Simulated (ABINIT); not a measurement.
# CaF2 (Fluorite) (P1) in ABINIT: convergence with k mesh

Aim: find how far k mesh must go before the results for CaF2 (Fluorite) settle, at RPBE. This setting moves, with any that are tied to it; all else stays.

All numbers are computed with ABINIT 10.8.3 (patched build); they aren't measurements. Logs are shortened: lines on timing, memory, paths and dates and some standing lists are left out, and cuts for length are marked. The log counts tension as positive stress, the text compression.

## Step 1: The cell of the first run

The typed cell holds 3 atoms: a = 3.862 Å, b = 3.862 Å, c = 3.862 Å, α = 60.00°, β = 60.00°, γ = 60.00°.

The cell isn't the ideal one: atoms moved at random, drawn with an rms of 0.05 Å.

## Step 2: With k mesh 1 × 1 × 1

Contents of run.abi:

```
# Pseudopotentials
pp_dirpath "./"
pseudos "Ca.GGA_PBE-JTH.xml, F.GGA_PBE-JTH.xml"

# Structure
acell 7.2985328152 7.2985328152 7.2985328152
rprim
     0.0000000000     0.7071067812     0.7071067812
     0.7071067812     0.0000000000     0.7071067812
     0.7071067812     0.7071067812     0.0000000000
ntypat 2
znucl 20 9
natom 3
typat 1 2 2
xred
     0.0183600000    -0.0073850000    -0.0106090000
     0.7429940000     0.7543250000     0.7580690000
     0.2524690000     0.2397480000     0.2418440000
chkprim 0
chksymtnons 0
tolsym 1.0e-6

# Plane-wave basis
ecut 23.0
pawecutdg 45.0
pawxcdev 0

# k points
kptopt 1
ngkpt 1 1 1
nshiftk 1
shiftk 0.0 0.0 0.0

# Exchange and correlation
ixc 15

# Bands and occupations
nband 16
occopt 6
tsmear 0.00183747

# SCF cycle
nstep 100
tolvrs 1.0e-9

# Output
iomode 3
prtwf 0
prtden 0
prteig 0
prtebands 0
enunit 2
prtvol 2
```

Potentials or basis: JTH PAW PBE v2.0.

Launch:

```console
> abinit run.abi > log 2>&1
```

Run time: 4.9 s. Hardware: 1 thread of Arm Neoverse V1, shared host; peak memory 0.1 GiB.

The run converged. Its results:

| Property | Result |
| --- | --- |
| Free energy | -2340.8013 eV |
| Pressure | -1.9 GPa |
| Largest force | 0.332 eV/Å |
| Band gap on the k mesh | 7.50 eV, direct |
| Valence electrons inside the program's atomic spheres | Ca 7.44; F 5.71 |

## Step 3: With k mesh 2 × 2 × 2

Edit run.abi of step 2 so:

```diff
@@ -29,3 +29,3 @@
 kptopt 1
-ngkpt 1 1 1
+ngkpt 2 2 2
 nshiftk 1
```

Potentials or basis: JTH PAW PBE v2.0.

Launch:

```console
> abinit run.abi > log 2>&1
```

Wall time 8.2 s (1 thread of Arm Neoverse V1, shared host); peak memory 0.1 GiB.

It converged, with:

```yaml
Free_energy: -2340.8163 eV
Pressure: 6.9 GPa
Largest_force: 0.413 eV/Å
Band_gap_on_the_k_mesh: 7.59 eV, indirect (least direct gap 7.84 eV)
Valence_electrons_inside_the_program's_atomic_spheres: Ca 7.42; F 5.70
```

## Step 4: With k mesh 3 × 3 × 3

Edit run.abi of step 3 so:

```diff
@@ -29,3 +29,3 @@
 kptopt 1
-ngkpt 2 2 2
+ngkpt 3 3 3
 nshiftk 1
```

Launch:

```console
> abinit run.abi > log 2>&1
```

Wall time 15 s (1 thread of Arm Neoverse V1, shared host); peak memory 0.11 GiB.

Results (log left out):

```yaml
Free_energy: -2340.8504 eV
Pressure: 6.5 GPa
Largest_force: 0.415 eV/Å
Band_gap_on_the_k_mesh: 7.75 eV, indirect (least direct gap 7.85 eV)
Valence_electrons_inside_the_program's_atomic_spheres: Ca 7.42; F 5.70
```

## Step 5: With k mesh 4 × 4 × 4

Edit run.abi of step 4 so:

```diff
@@ -29,3 +29,3 @@
 kptopt 1
-ngkpt 3 3 3
+ngkpt 4 4 4
 nshiftk 1
```

Launch:

```console
> abinit run.abi > log 2>&1
```

It took 30 s on 1 thread of Arm Neoverse V1, shared host; peak memory 0.12 GiB.

Results (log left out):

| Item | Value |
| --- | --- |
| Free energy | -2340.8512 eV |
| Pressure | 6.5 GPa |
| Largest force | 0.415 eV/Å |
| Band gap on the k mesh | 7.60 eV, indirect (least direct gap 7.85 eV) |
| Valence electrons inside the program's atomic spheres | Ca 7.42; F 5.70 |

## Step 6: With k mesh 5 × 5 × 5

Edit run.abi of step 5 so:

```diff
@@ -29,3 +29,3 @@
 kptopt 1
-ngkpt 4 4 4
+ngkpt 5 5 5
 nshiftk 1
```

Potentials or basis: JTH PAW PBE v2.0.

Launch:

```console
> abinit run.abi > log 2>&1
```

Run time: 49 s. Hardware: 1 thread of Arm Neoverse V1, shared host; peak memory 0.14 GiB.

The run converged. Its results:

```
Free energy                                           : -2340.8512 eV
Pressure                                              : 6.5 GPa
Largest force                                         : 0.415 eV/Å
Band gap on the k mesh                                : 7.65 eV, indirect (least direct gap 7.85 eV)
Valence electrons inside the program's atomic spheres : Ca 7.42; F 5.70
```

## Step 7: With k mesh 6 × 6 × 6

Edit run.abi of step 6 so:

```diff
@@ -29,3 +29,3 @@
 kptopt 1
-ngkpt 5 5 5
+ngkpt 6 6 6
 nshiftk 1
```

Launch:

```console
> abinit run.abi > log 2>&1
```

It took 88 s on 1 thread of Arm Neoverse V1, shared host; peak memory 0.18 GiB.

Results (log left out):

```yaml
Free_energy: -2340.8511 eV
Pressure: 6.5 GPa
Largest_force: 0.415 eV/Å
Band_gap_on_the_k_mesh: 7.60 eV, indirect (least direct gap 7.85 eV)
Valence_electrons_inside_the_program's_atomic_spheres: Ca 7.42; F 5.70
```

## Step 8: With k mesh 8 × 8 × 8

Edit run.abi of step 7 so:

```diff
@@ -29,3 +29,3 @@
 kptopt 1
-ngkpt 6 6 6
+ngkpt 8 8 8
 nshiftk 1
@@ -52,2 +52 @@
 enunit 2
-prtvol 2
```

Launch:

```console
> abinit run.abi > log 2>&1
```

It took 3.6 min on 1 thread of Arm Neoverse V1, shared host; peak memory 0.29 GiB.

Results (log left out):

```
Free energy                                           : -2340.8511 eV
Pressure                                              : 6.5 GPa
Largest force                                         : 0.415 eV/Å
Band gap on the k mesh                                : 7.60 eV, indirect (least direct gap 7.85 eV)
Valence electrons inside the program's atomic spheres : Ca 7.42; F 5.70
```

## Step 9: With k mesh 9 × 9 × 9

Edit run.abi of step 8 so:

```diff
@@ -29,3 +29,3 @@
 kptopt 1
-ngkpt 8 8 8
+ngkpt 9 9 9
 nshiftk 1
```

Potentials or basis: JTH PAW PBE v2.0.

Launch:

```console
> abinit run.abi > log 2>&1
```

run.abo:

```text
.Version 10.8.3 of ABINIT
 Symmetries : space group P1 (#  1); Bravais aP (primitive triclinic)
================================================================================
 Values of the parameters that define the memory need of the present run
     intxc =       0    ionmov =       0      iscf =      17    lmnmax =      18
     lnmax =       6     mgfft =      32  mpssoang =       3    mqgrid =    3001
     natom =       3  nloc_mem =       2    nspden =       1   nspinor =       1
    nsppol =       1      nsym =       1    n1xccc =       1    ntypat =       2
    occopt =       6   xclevel =       2
       mpw =        1465          nfft =       32768          nkpt =         365
 PAW method is used; the additional fine FFT grid is defined by:
   mgfftf=        48    nfftf =    110592
================================================================================
================================================================================

--------------------------------------------------------------------------------
------------- Echo of variables that govern the present computation ------------
--------------------------------------------------------------------------------
 -outvars: echo values of preprocessed input variables --------
            acell      7.2985328152E+00  7.2985328152E+00  7.2985328152E+00 Bohr
              amu      4.00780000E+01  1.89984032E+01
          chkprim           0
      chksymtnons           0
             ecut      2.30000000E+01 Hartree
           enunit           2
                       outvar_i_n : Printing only first  50 k-points.
              ixc          15
                       outvar_i_n : Printing only first  50 k-points.
         kptrlatt        9    0    0      0    9    0      0    0    9
          kptrlen      6.56867953E+01
            natom           3
            nband          16
            ngfft          32      32      32
          ngfftdg          48      48      48
             nkpt         365
            nstep         100
             nsym           1
           ntypat           2
                       prtocc : prtvol=0, do not print more k-points.
           occopt           6
        pawecutdg      4.50000000E+01 Hartree
         pawxcdev           0
           prtden           0
        prtebands           0
           prteig           0
            prtwf           0
            rprim      0.0000000000E+00  7.0710678120E-01  7.0710678120E-01
                       7.0710678120E-01  0.0000000000E+00  7.0710678120E-01
                       7.0710678120E-01  7.0710678120E-01  0.0000000000E+00
          spgroup           1
           tolsym      1.00000000E-06
           tolvrs      1.00000000E-09
           tsmear      1.83747000E-03 Hartree
            typat      1  2  2
           useylm           1
                       outvars : Printing only first  50 k-points.
           xangst     -4.9141613967E-02  2.1167980986E-02  2.9972724980E-02
                       4.1303480113E+00  4.0994030503E+00  4.0891781863E+00
                       1.3152277511E+00  1.3499688021E+00  1.3442446261E+00
            xcart     -9.2864191784E-02  4.0001686702E-02  5.6640241460E-02
[... 154 lines left out ...]

 cartesian forces (eV/Angstrom) at end:
    1      0.17278662053203    -0.15945523754898    -0.22129455839319
    2     -0.40932614498765     0.02417410692364     0.06579516567923
    3      0.23653952445563     0.13528113062534     0.15549939271396
 frms,max,avg= 2.0416381E-01 4.0932614E-01   1.458E-03  1.098E-03  2.142E-03 e/A
 length scales=  7.298532815200  7.298532815200  7.298532815200 bohr
              =  3.862217236211  3.862217236211  3.862217236211 angstroms
 Fermi (or HOMO) energy (hartree) =   0.03102   Average Vxc (hartree)=  -0.33470
 Eigenvalues (hartree) for nkpt= 365  k points:
 kpt#   1, nband= 16, wtk=  0.00137, kpt=  0.0000  0.0000  0.0000 (reduced coord)
  -1.30081   -0.70690   -0.67913   -0.59807   -0.59772   -0.59759   -0.04764   -0.04627
  -0.04441    0.02000    0.02106    0.02120    0.30985    0.36999    0.37020    0.43881
      occupation numbers for kpt#   1
   2.00000    2.00000    2.00000    2.00000    2.00000    2.00000    2.00000    2.00000
   2.00000    2.00000    2.00000    2.00000    0.00000    0.00000    0.00000    0.00000
 prteigrs : prtvol=0 or 1, do not print more k-points.

 Fermi (or HOMO) energy (eV) =   0.84414   Average Vxc (eV)=  -9.10767
 Eigenvalues (   eV  ) for nkpt= 365  k points:
 kpt#   1, nband= 16, wtk=  0.00137, kpt=  0.0000  0.0000  0.0000 (reduced coord)
 -35.39684  -19.23574  -18.48010  -16.27434  -16.26482  -16.26138   -1.29641   -1.25899
  -1.20859    0.54432    0.57299    0.57679    8.43150   10.06808   10.07352   11.94070
 prteigrs : prtvol=0 or 1, do not print more k-points.

--- !EnergyTerms
iteration_state     : {dtset: 1, }
comment             : Components of total free energy in Hartree
kinetic             :  2.97737511177369E+01
hartree             :  2.32300222520202E+01
xc                  : -1.15383009959055E+01
Ewald energy        : -5.99911138582885E+01
psp_core            :  2.41431478228173E+00
local_psp           : -7.42087109722584E+01
PAW spherical_terms :  4.29534091620813E+00
internal            : -8.60246967582055E+01
'-kT*entropy'       :  4.50850292519316E-06
total_energy        : -8.60246922497026E+01
total_energy_eV     : -2.34085112749831E+03
...

--- !EnergyTermsDC
iteration_state     : {dtset: 1, }
comment             : '"Double-counting" decomposition of free energy'
band_energy         : -9.11435988715605E+00
Ewald energy        : -5.99911138582885E+01
psp_core            :  2.41431478228173E+00
xc_dc               : -1.98536776831995E+01
PAW spherical_terms :  5.20140735696495E-01
internal            : -8.60246959106659E+01
'-kT*entropy'       :  4.50850292519316E-06
total_energy_dc     : -8.60246914021630E+01
total_energy_dc_eV  : -2.34085110443558E+03
...

--- !EnergyTermsWithPAWCore
iteration_state     : {dtset: 1, }
comment             : 'Components of total free energy, including PAW core contributions'
Total energy        : -8.80751189637064E+02
Total energy DC     : -8.80751188789525E+02
Total energy (eV)   : -2.39664608078214E+04
Total energy DC (eV): -2.39664607847587E+04
...

 Cartesian components of stress tensor (hartree/bohr^3)
  sigma(1 1)= -2.23834004E-04  sigma(3 2)= -3.47299424E-05
  sigma(2 2)= -2.18387149E-04  sigma(3 1)= -2.04563708E-06
  sigma(3 3)= -2.17283373E-04  sigma(2 1)= -2.00819239E-06

-Cartesian components of stress tensor (GPa)         [Pressure=  6.4678E+00 GPa]
- sigma(1 1)= -6.58542376E+00  sigma(3 2)= -1.02179018E+00
- sigma(2 2)= -6.42517175E+00  sigma(3 1)= -6.01847207E-02
- sigma(3 3)= -6.39269753E+00  sigma(2 1)= -5.90830600E-02

== END DATASET(S) ==============================================================
================================================================================

 -outvars: echo values of variables after computation  --------
            acell      7.2985328152E+00  7.2985328152E+00  7.2985328152E+00 Bohr
           etotal     -8.6024691402E+01
            fcart      3.3601647871E-03 -3.1009106648E-03 -4.3034939882E-03
                      -7.9601261637E-03  4.7011153175E-04  1.2795122574E-03
                       4.5999613766E-03  2.6307991330E-03  3.0239817308E-03
            rprim      0.0000000000E+00  7.0710678120E-01  7.0710678120E-01
                       7.0710678120E-01  0.0000000000E+00  7.0710678120E-01
                       7.0710678120E-01  7.0710678120E-01  0.0000000000E+00
           strten     -2.2383400407E-04 -2.1838714887E-04 -2.1728337263E-04
                      -3.4729942360E-05 -2.0456370764E-06 -2.0081923906E-06
           xangst     -4.9141613967E-02  2.1167980986E-02  2.9972724980E-02
                       4.1303480113E+00  4.0994030503E+00  4.0891781863E+00
                       1.3152277511E+00  1.3499688021E+00  1.3442446261E+00
             xred      1.8360000000E-02 -7.3850000000E-03 -1.0609000000E-02
                       7.4299400000E-01  7.5432500000E-01  7.5806900000E-01
                       2.5246900000E-01  2.3974800000E-01  2.4184400000E-01
 Calculation completed.
```

It took 4.7 min on 1 thread of Arm Neoverse V1, shared host; peak memory 0.37 GiB.

What came out:

* Free energy: -2340.8511 eV
* Pressure: 6.5 GPa
* Largest force: 0.415 eV/Å
* Band gap on the k mesh: 7.61 eV, indirect (least direct gap 7.85 eV)
* Valence electrons inside the program's atomic spheres: Ca 7.42; F 5.70

## Step 10: Summary

```tsv
k mesh	energy less the tightest run (meV/atom)	pressure (GPa)	largest force (eV/Å)	gap on the mesh (eV)	SCF cycles	CPU time (s)	peak memory (GiB)
1 × 1 × 1	16.59	-1.85	0.332	7.505	12	4.9	0.1
2 × 2 × 2	11.62	6.86	0.413	7.587	13	8.2	0.1
3 × 3 × 3	0.22	6.47	0.415	7.748	13	15	0.11
4 × 4 × 4	-0.02	6.47	0.415	7.601	13	30	0.12
5 × 5 × 5	-0.02	6.47	0.415	7.651	12	49	0.14
6 × 6 × 6	0.00	6.47	0.415	7.601	13	88	0.18
8 × 8 × 8	-0.02	6.47	0.415	7.601	14	210	0.29
9 × 9 × 9	0.00	6.47	0.415	7.614	13	280	0.37
```

Against the tightest run, the energy stays within 1 meV/atom from 3 × 3 × 3 on; the pressure stays within 0.1 GPa from 3 × 3 × 3 on; the largest force stays within 0.005 eV/Å from 2 × 2 × 2 on. Not settled before the last step: the gap on the mesh (to 0.01 eV). Meshes of other sizes hit other points, so gaps and Fermi surfaces needn't settle smoothly. The tightest run that finished is the yardstick and may itself not be fully converged.

Caveats: the PAW data sets were made with another functional, which shifts forces and pressure a little; an odd mesh through Γ misses points on the zone boundary, where band edges often lie.
